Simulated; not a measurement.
Li2S with iodine replacing S — gradients around a point defect

Defect: iodine replacing S, cell charge +1, 24 atoms; a supercell of Li2S (antifluorite type, Fm-3m) built from a COD entry (the entry's cell lengths or inner coordinates differ somewhat from later room-temperature determinations), with all atoms left at the host's positions.

Space group Fm-3m (No. 225); a = 11.3780 Å.

```
site  Wyckoff  site symmetry       x       y       z
 Li1      32f            .3m  0.1250  0.1250  0.1250
 Li4      32f            .3m  0.6250  0.3750  0.3750
   I       4a           m-3m  0.0000  0.0000  0.0000
 S18      24d           m.mm  0.2500  0.2500  0.0000
 S24       4b           m-3m  0.5000  0.5000  0.5000
```

One atom of each set is listed; the run and its k-mesh use a cell of 24 atoms with edges of 8.05, 8.05, 8.05 Å.

All values are calculated (DFT, PBE, plane waves and PAW, scalar-relativistic, 420 eV cutoff, Γ-centred 3×3×3 k-points, Fermi–Dirac smearing 0.01 eV, cell charge +1), not measured.

Conventions: |V_zz| ≥ |V_yy| ≥ |V_xx|, η = (V_xx − V_yy)/V_zz, C_Q = eQV_zz/h.

Moments used: Q(127I) = -688.2 mb; Q(7Li) = -40.10 mb; Q(33S) = -69.40 mb.

Task: What gradients do the nuclei at and around the defect feel?

Result: The run is not spin-polarised.

```json
{"site": "I", "atoms alike": "1", "distance (Å)": "0.00", "V_zz (10²¹ V/m²)": "0.00", "η": "–", "C_Q (MHz)": "0"}
{"site": "Li1", "atoms alike": "8", "distance (Å)": "2.46", "V_zz (10²¹ V/m²)": "0.18", "η": "0.00", "C_Q (MHz)": "-0.173"}
{"site": "S18", "atoms alike": "6", "distance (Å)": "4.02", "V_zz (10²¹ V/m²)": "2.50", "η": "0.01", "C_Q (MHz)": "-4.19"}
{"site": "Li4", "atoms alike": "8", "distance (Å)": "4.72", "V_zz (10²¹ V/m²)": "-0.021", "η": "0.00", "C_Q (MHz)": "0.020"}
{"site": "S24", "atoms alike": "1", "distance (Å)": "5.69", "V_zz (10²¹ V/m²)": "0.00", "η": "–", "C_Q (MHz)": "0"}
```

In the pure host every site is cubic and has no gradient, so all of these come from the defect and its images; values under about 0.05 can also be numerical noise.

The impurity has 8 Li at 2.46 Å.

The defect repeats with the cell of 24 atoms, so it feels its images. S18, Li4 and S24 lie about as near to a second image as to the first, so V_zz and η there (zeros too) aren't those beside a lone defect. A uniform background compensates the cell's charge. Without spin–orbit coupling the gradients at and beside I can be off by some per cent, at some sites by more. The cell keeps the host's lattice, and with the defect in it the PBE pressure is 5 GPa (in a charged cell this depends on the convention for the mean potential). The neighbours have not yet relaxed around the defect (largest force 1.6 eV/Å), and relaxing can change the values around it severalfold.

Hardware: 1 thread of Arm Neoverse V1 (aarch64; 8 cores open to the job, memory cap 2.5 GiB, no GPU), a shared host with a load of 0.1 a core. Wall time 17 s, CPU time 17 s, peak memory 0.66 GiB.
